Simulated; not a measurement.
# Pressure against volume: MnAu

```cif
data_structure
_symmetry_space_group_name_H-M 'P4/mmm'
_symmetry_Int_Tables_number 123
_cell_length_a 3.1887
_cell_length_b 3.1887
_cell_length_c 3.3099
_cell_angle_alpha 90.000
_cell_angle_beta 90.000
_cell_angle_gamma 90.000
_cell_volume 33.65
loop_
_atom_site_label
_atom_site_type_symbol
_atom_site_symmetry_multiplicity
_atom_site_Wyckoff_symbol
_atom_site_fract_x
_atom_site_fract_y
_atom_site_fract_z
_atom_site_occupancy
Mn1 Mn 1 d 0.50000 0.50000 0.50000 1
Au1 Au 1 a 0.00000 0.00000 0.00000 1
```

The runs use the primitive cell with vectors (3.189, 0.000, 0.000), (0.000, 3.189, 0.000), (0.000, 0.000, 3.310) Å, to which the k mesh refers.

Symmetry: P4/mmm, No. 123, tetragonal system. Conventional cell: a = 3.189 Å, b = 3.189 Å, c = 3.310 Å, α = 90.00°, β = 90.00°, γ = 90.00°. Around Mn (site symmetry 4/mmm) lie 8 Au at 2.80 Å and 4 Mn at 3.19 Å. Au (site symmetry 4/mmm) is surrounded by 8 Mn at 2.80 Å and 4 Au at 3.19 Å.

The cell is the one relaxed in the Materials Project (mp-12675), not relaxed further here; entries there can be hypothetical.

Other magnetic orders may lie lower; this is the state that the run reached.

Spin–orbit coupling is left out, though it moves levels of the heavy atoms by tenths of an eV or more.

All numbers are computed: DFT, PBE, all-electron LAPW, scalar-relativistic; DFT, PBE, PAW with the program's default frozen-core files, scalar-relativistic.

For LAPW: a Γ-centred 10×10×10 k mesh, Fermi–Dirac smearing of 0.03 eV, basis error target 0.25 meV/atom, spin-polarised from start moments Mn1 4 μB. PAW takes a cutoff of 420 eV at this cell. The runs share mesh, smearing and spin set-up. Plane-wave (PAW) pressures include the program's estimate of the Pulay term.

The cell above is scaled evenly, with fractional coordinates and shape held.

```json
{"V/V(cell)": "0.9405", "V (Å³/atom)": "15.826", "P, LAPW (GPa)": "6.20", "P, PAW (GPa)": "6.19", "moment, LAPW (μB)": "4.03", "free energy over the lowest listed, PAW (meV/atom)": "15.2"}
{"V/V(cell)": "0.9700", "V (Å³/atom)": "16.322", "P, LAPW (GPa)": "2.38", "P, PAW (GPa)": "2.39", "moment, LAPW (μB)": "4.12", "free energy over the lowest listed, PAW (meV/atom)": "2.1"}
{"V/V(cell)": "1.0000", "V (Å³/atom)": "16.827", "P, LAPW (GPa)": "-1.01", "P, PAW (GPa)": "-1.01", "moment, LAPW (μB)": "4.19", "free energy over the lowest listed, PAW (meV/atom)": "0.0"}
{"V/V(cell)": "1.0300", "V (Å³/atom)": "17.332", "P, LAPW (GPa)": "-4.11", "P, PAW (GPa)": "-4.11", "moment, LAPW (μB)": "4.23", "free energy over the lowest listed, PAW (meV/atom)": "8.2"}
{"V/V(cell)": "1.0600", "V (Å³/atom)": "17.837", "P, LAPW (GPa)": "-6.78", "P, PAW (GPa)": "-6.78", "moment, LAPW (μB)": "4.24", "free energy over the lowest listed, PAW (meV/atom)": "25.4"}
```

What do Birch–Murnaghan fits to the pressures give?

LAPW: V0 = 16.67 Å³/atom, B0 = 111 GPa, B0′ = 2.9; PAW: V0 = 16.67 Å³/atom, B0 = 111 GPa, B0′ = 2.9.

PAW's V0 lies 0.00 % from the all-electron value and its B0 0.0 %. With shape and internal coordinates held, B0 is an upper bound to the relaxed modulus.

Cost: 10 timed runs behind this (inputs of 2 atoms) needed 15 s to 2.2 min of wall time each (median 65 s), on one thread of Arm Neoverse V2. Launch command: `dft run input.yaml --threads 1 --pin off --max-ram 3072MiB --backend cpu --events-out ev --progress --plain --runs-dir out`. The hosts were shared, so the times are rough. The program was a development build.
